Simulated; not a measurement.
WS2 (Tungstenite):

```
W S
1.0
     3.18000    0.00000    0.00000
    -1.59000    2.75396    0.00000
     0.00000    0.00000   12.50000
W S
2 4
Cartesian
  1.5900 0.9180 9.3750
  0.0000 1.8360 3.1250
  1.5900 0.9180 4.6875
  0.0000 1.8360 10.9375
  1.5900 0.9180 1.5625
  0.0000 1.8360 7.8125
```

- Program: an electronic-structure code
- Task: relaxation of cell and atoms
- Functional: PBE
- Potentials or basis: PseudoDojo standard (PBE files)
- Cutoff: 1007 eV
- Density cutoff: 4027 eV
- k mesh: 10 × 10 × 3
- Occupations: fermi-dirac, width 0.05 eV
- Spin: no spin polarisation

At the start: volume 18.24 Å³/atom.

Question: How do energy, volume and symmetry change on relaxing?

Answer: It ends after 14 steps and the volume is 21.81 Å³/atom (+19.5 %); space group P6_3/mmc (No. 194, to 0.05 Å).

The path:
```
step  energy change (eV)  largest force (eV/Å)  volume (Å³)
   1              0.0000                0.1353       109.47
   2             -0.0490                0.1039       116.62
   3             -0.0684                0.0381       118.98
   4             -0.0736                0.0221       121.54
   5             -0.0758                0.0198       124.07
   6             -0.0760                0.0344       125.98
   7             -0.0761                0.0109       126.02
   8             -0.0761                0.0000       125.96
   9             -0.0815                0.0018       125.96
  10             -0.0820                0.0056       127.69
  11             -0.0820                0.0152       129.82
  12             -0.0820                0.0001       130.13
  13             -0.0819                0.0011       130.84
  14             -0.0828                0.0007       130.84
```

Final structure:
```
W S
1.0
     3.18789    0.00000    0.00000
    -1.59395    2.76080    0.00000
     0.00000    0.00000   14.86628
W S
2 4
Cartesian
  1.5939 0.9203 11.1497
  0.0000 1.8405 3.7166
  1.5939 0.9203 5.2879
  0.0000 1.8405 12.7210
  1.5939 0.9203 2.1453
  0.0000 1.8405 9.5784
```

Caveat: the volume moved by over 15 %; the plane-wave basis is chosen anew once the cell has moved, so the energies of steps on either side of that aren't comparable; this functional lacks dispersion, which binds the layers, so the pressure and a relaxed spacing across them are unreliable, and here the layers came unbound.

The PBE cell relaxation behind this (6 atoms in its input) took 3.1 min of wall time on 2 threads of Arm Neoverse V2, with a peak memory of 0.75 GiB. The command was `dft run input.yaml --threads 2 --pin off --max-ram 5632MiB --backend cpu --events-out ev --progress --plain --runs-dir out`. The host was shared with other jobs. The program was a development build.
